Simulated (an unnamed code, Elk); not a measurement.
## Band structure of GaP

```xyz
2
Lattice="0.0000 2.7252 2.7252 2.7252 0.0000 2.7252 2.7252 2.7252 0.0000" Properties=species:S:1:pos:R:3 pbc="T T T"
Ga    0.0000    0.0000    0.0000
P     4.0879    4.0879    4.0879
```

Atoms are numbered in the order listed.

The cell is COD entry 9008846, as deposited and not checked against the literature; nothing was relaxed.

The calculation used DFT, PBE, all-electron APW+lo, Dirac cores, scalar-relativistic bands with second-variational spin-orbit coupling (Elk 11.2.3 with local patches).

Numerical set-up: a Γ-centred 10×10×10 k mesh, Fermi–Dirac smearing of 0.0272 eV, R·Kmax = 8 on the mean sphere radius, lmax = 10, no spin polarisation; local orbitals for empty d or f shells were added to the species files; the unnamed code's LAPW agrees with Elk's plain run of this crystal within 0.15 eV in the gap (where the two part, Elk's levels and gaps are left out); second-variational spin–orbit splittings of p shells run somewhat low.

Points in fractions of the reciprocal vectors of this cell: Γ (0, 0, 0), X (-0.5, -0.5, 0), U (-0.375, -0.375, 0.25), K (-0.375, 0, 0.375), L (0, 0, 0.5), W (-0.5, -0.25, 0.25). The path joins them by straight lines in the order Γ–X–U–K–Γ–L–W–X; legs that retrace an earlier one aren't tabulated. Energies are in eV from the top of the valence band.

(1) Is there a gap, and where are the band edges?

(2) List the levels between -14 and 8 eV at the symmetry points.

(3) What is the character of the state at the top of the valence band on the path?

(4) What is the character of the state at the bottom of the conduction band on the path?

## Answers

(1) 1.58 eV, indirect from Γ to the line Γ–X (-0.5, -0.5, 0).

(2) 
Γ: -12.52 (×2), -0.08 (×2), 0.00 (×4), 1.79 (×2), 3.74 (×2), 3.91 (×4)
X: -9.55 (×2), -6.79 (×2), -2.72 (×2), -2.70 (×2), 1.63 (×2), 1.80 (×2)
U: -9.59 (×2), -6.58, -6.57, -3.97, -3.95, -2.28 (×2), 2.16, 2.16, 4.77, 4.78
K: -9.59 (×2), -6.58, -6.57, -3.97, -3.95, -2.28 (×2), 2.16, 2.16, 4.77, 4.78
L: -10.45 (×2), -6.66 (×2), -1.18 (×2), -1.11 (×2), 1.64 (×2), 4.65 (×2), 4.72 (×2)
W: -9.46 (×2), -6.59, -6.57, -3.61, -3.59, -3.47, -3.42, 4.67 (×2), 4.82, 4.85, 6.01, 6.11, 6.12, 6.15

(3) P p 44 %, Ga p 6 %, Ga d 5 % inside the spheres, with 44 % between them (or in higher l).

(4) Ga s 8 %, Ga p 8 %, P d 5 % inside the spheres, with 69 % between them (or in higher l).

Wall times with 2 atoms in the input: unnamed code, 25 s on one thread (processor not recorded). The unnamed code was a development build.
